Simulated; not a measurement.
Settings and field gradients in RbMgCl3

Cell: a COD entry, ions relaxed with PBE at fixed cell.

```cif
data_structure
_symmetry_space_group_name_H-M 'P 1'
_symmetry_Int_Tables_number 1
_cell_length_a 7.0950
_cell_length_b 7.0950
_cell_length_c 17.5780
_cell_angle_alpha 90.000
_cell_angle_beta 90.000
_cell_angle_gamma 120.000
_cell_volume 766.31
loop_
_atom_site_label
_atom_site_type_symbol
_atom_site_fract_x
_atom_site_fract_y
_atom_site_fract_z
_atom_site_occupancy
Rb1 Rb 0.33333 0.66667 0.08831 1
Rb2 Rb 0.66667 0.33333 0.58831 1
Rb3 Rb 0.33333 0.66667 0.41169 1
Rb4 Rb 0.66667 0.33333 0.91169 1
Rb5 Rb 0.00000 0.00000 0.25000 1
Rb6 Rb 0.00000 0.00000 0.75000 1
Mg7 Mg 0.00000 0.00000 0.00000 1
Mg8 Mg 0.00000 0.00000 0.50000 1
Mg9 Mg 0.33333 0.66667 0.83939 1
Mg10 Mg 0.66667 0.33333 0.33939 1
Mg11 Mg 0.33333 0.66667 0.66061 1
Mg12 Mg 0.66667 0.33333 0.16061 1
Cl13 Cl 0.50702 0.01405 0.25000 1
Cl14 Cl 0.49298 0.50702 0.75000 1
Cl15 Cl 0.98595 0.49298 0.25000 1
Cl16 Cl 0.49298 0.98595 0.75000 1
Cl17 Cl 0.50702 0.49298 0.25000 1
Cl18 Cl 0.01405 0.50702 0.75000 1
Cl19 Cl 0.83405 0.66809 0.08196 1
Cl20 Cl 0.16595 0.83405 0.58196 1
Cl21 Cl 0.33191 0.16595 0.08196 1
Cl22 Cl 0.16595 0.33191 0.58196 1
Cl23 Cl 0.83405 0.16595 0.08196 1
Cl24 Cl 0.66809 0.83405 0.58196 1
Cl25 Cl 0.33191 0.16595 0.41804 1
Cl26 Cl 0.16595 0.83405 0.91804 1
Cl27 Cl 0.83405 0.66809 0.41804 1
Cl28 Cl 0.66809 0.83405 0.91804 1
Cl29 Cl 0.83405 0.16595 0.41804 1
Cl30 Cl 0.16595 0.33191 0.91804 1
```

Atoms are numbered from 1 in the order listed; like atoms form one site, named after its first atom.

Reference run. All values are calculated (DFT, PBE, plane waves and PAW, scalar-relativistic, 420 eV cutoff, Γ-centred 5×5×2 k-points, Fermi–Dirac smearing 0.02 eV), not measured.

It gives V_zz (10²¹ V/m²) Cl19 8.95 (η 0.03), Rb5 0.51 (η 0.00), Mg9 -0.11 (η 0.00), among others. Each of these runs changes the input as listed (caps on SCF iterations aside):

A. crystal.symmetry: not typed → {detect: false}; total_charge: not typed → 1
B. kpoints.mp_grid.grid: [5, 5, 2] → [2, 2, 1]; scf.convergence.dr2_threshold: not typed → 1e-06
C. basis.ecutwfc: not typed → 40 Ry/bohr
D. total_charge: not typed → -1; hamiltonian.pseudopotentials: {kind: paw} → {kind: paw, source: dft}

(1) Which of these changes matter for the gradients?

Results:

(1) 

```json
{"run": "A", "Cl19 V_zz (η)": "7.48 (0.14)", "Rb5 V_zz (η)": "0.41 (0.00)", "Mg9 V_zz (η)": "-0.11 (0.00)", "largest change of a gradient tensor, all atoms": "2.59", "note": "converged; cell charge +1 on a uniform background; no gap left; odd number of electrons without spin polarisation"}
{"run": "B", "Cl19 V_zz (η)": "8.93 (0.03)", "Rb5 V_zz (η)": "0.56 (0.00)", "Mg9 V_zz (η)": "-0.097 (0.00)", "largest change of a gradient tensor, all atoms": "0.11", "note": "converged; mesh coarser than the reference's"}
{"run": "C", "Cl19 V_zz (η)": "–", "Rb5 V_zz (η)": "–", "Mg9 V_zz (η)": "–", "largest change of a gradient tensor, all atoms": "–", "note": "refused: unknown unit factor `Ry/bohr`"}
{"run": "D", "Cl19 V_zz (η)": "8.19 (0.03)", "Rb5 V_zz (η)": "0.30 (0.00)", "Mg9 V_zz (η)": "-0.17 (0.00)", "largest change of a gradient tensor, all atoms": "0.78", "note": "converged; another set of PAW files; cutoff taken 660 eV; cell charge -1 on a uniform background; no gap left; odd number of electrons without spin polarisation"}
```

Run A moves them most, on Cl13 (V_zz from -5.13 to -2.53). Run C holds a cutoff in the wrong unit.

In run A the shift comes from total_charge: the other keys steer the path to self-consistency or leave the density as it is.

Run B changes kpoints.mp_grid.grid, scf.convergence.dr2_threshold together, so the table can't tell their shares apart.

Run D changes total_charge, hamiltonian.pseudopotentials together, so the table can't tell their shares apart.

On the reference run: Without spin–orbit coupling (the program notes it for Rb) the gradients can shift by some per cent, and by up to a factor of two, as the program warns.

Timing: 4 of the runs behind this (inputs of 30 atoms) needed 7.4 s to 1.8 min of wall time each, on 4 threads of Intel Xeon Platinum 8488C (Sapphire Rapids). Launch command: `dft run input.yaml --threads 4 --pin off --max-ram 8192MiB --backend cpu --events-out ev --progress --plain --runs-dir out`. The hosts were shared, and the program was a development build.
